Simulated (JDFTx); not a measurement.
# YSe under changes of volume

One of the cells (23.186 Å³/atom); the others are scaled copies at fixed shape and fractional positions:

```
CELL_PARAMETERS angstrom
0.00000 2.85150 2.85150
2.85150 0.00000 2.85150
2.85150 2.85150 0.00000
ATOMIC_POSITIONS crystal
Y 0.50000 0.50000 0.50000
Se 0.00000 0.00000 0.00000
```

```yaml
Program: JDFTx 1.7.0 (patched build)
Functional: PBE
Potentials_or_basis: PseudoDojo-SR-PBE-0.5-standard
Cutoff: 1170 eV
Density_cutoff: 4680 eV
k_mesh: 8 × 8 × 8
Occupations: fermi-dirac, width 0.05 eV
Spin: no spin polarisation
```

```tsv
volume (Å³/atom)	energy over the lowest point (meV/atom)	pressure (GPa)
21.795	?	?
22.258	37.12	7.1
22.722	19.57	5.0
23.186	7.92	3.1
23.649	1.57	1.3
24.113	0.00	-0.2
24.577	2.74	-1.6
```

What does the run at 21.795 Å³/atom give?

Energy over the lowest point 61.22 meV/atom; pressure 9.5 GPa.

Worked out: A Birch-Murnaghan fit of order 3 (a polynomial in V^(-2/3)) to the other rows has its minimum at 24.04 Å³/atom with B0 = V·E''(V) = 78 GPa and B' = 4.3. It gives 61.15 meV/atom at 21.795 Å³/atom, against the run's 61.22, and -dE/dV = 9.5 GPa, against 9.5.

Energies are extrapolated to zero smearing.

Run times: 7 timed runs behind this (PBE equation of state; inputs of 2 atoms) took 1.7 to 1.9 min of wall time each (median 1.9 min), on one thread of Arm Neoverse V1. Launch command: `jdftx -c 1 -i YSe.in -o YSe.out`. The hosts were shared, so the times are rough.
